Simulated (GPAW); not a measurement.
The system is ZnS (Wurtzite-2H).

```
Zn S
1.0
     3.81100    0.00000    0.00000
    -1.90550    3.30042    0.00000
     0.00000    0.00000    6.23400
Zn S
2 2
Cartesian
  1.9055 1.1001 3.1170
  0.0000 2.2003 0.0000
  1.9055 1.1001 5.5171
  0.0000 2.2003 2.4001
```

```yaml
Program: GPAW 26.7.0
Task: relaxation of cell and atoms
Functional: revPBE
Dispersion: D3
Potentials_or_basis: the program's PAW data sets (release 1.2.1) made for this functional
Cutoff: 600 eV
Basis: pw
k_mesh: 6 × 6 × 3
Occupations: fermi-dirac, width 0.05 eV
Spin: no spin polarisation
```

At the start: pressure -1.1 GPa; volume 19.60 Å³/atom.

Question: Where does the relaxation end?

Answer: Over 8 steps the energy falls by 6.5 meV/atom and the volume is 19.29 Å³/atom (-1.6 %); space group P6_3mc (No. 186, to 0.05 Å).

The path:
```
step  energy change (eV)  largest force (eV/Å)  pressure (GPa)  volume (Å³)
   1              0.0000                0.3219           -1.07        78.41
   2             -0.0070                0.2767           -1.01        78.30
   3             -0.0233                0.0773           -0.38        77.56
   4             -0.0245                0.0069           -0.48        77.65
   5             -0.0247                0.0052           -0.42        77.59
   6             -0.0256                0.0095            0.14        77.06
   7             -0.0256                0.0104            0.13        77.07
   8             -0.0259                0.0073            0.01        77.16
```

Final structure:
```cif
data_structure
_symmetry_space_group_name_H-M 'P 1'
_symmetry_Int_Tables_number 1
_cell_length_a 3.7885
_cell_length_b 3.7885
_cell_length_c 6.2078
_cell_angle_alpha 90.000
_cell_angle_beta 90.000
_cell_angle_gamma 120.000
_cell_volume 77.16
loop_
_atom_site_label
_atom_site_type_symbol
_atom_site_fract_x
_atom_site_fract_y
_atom_site_fract_z
_atom_site_occupancy
Zn1 Zn 0.66667 0.33333 0.50521 1
Zn2 Zn 0.33333 0.66667 0.00521 1
S1 S 0.66667 0.33333 0.87979 1
S2 S 0.33333 0.66667 0.37979 1
```

Caveat: the real-space grid changes only in steps as the cell moves.

Run time: the revPBE+D3 cell relaxation behind this (4 atoms in its input) needed 2.8 min of wall time on one thread of Intel Xeon Platinum 8259CL (Skylake/Cascade Lake). The host was shared with other jobs, which can slow a run.
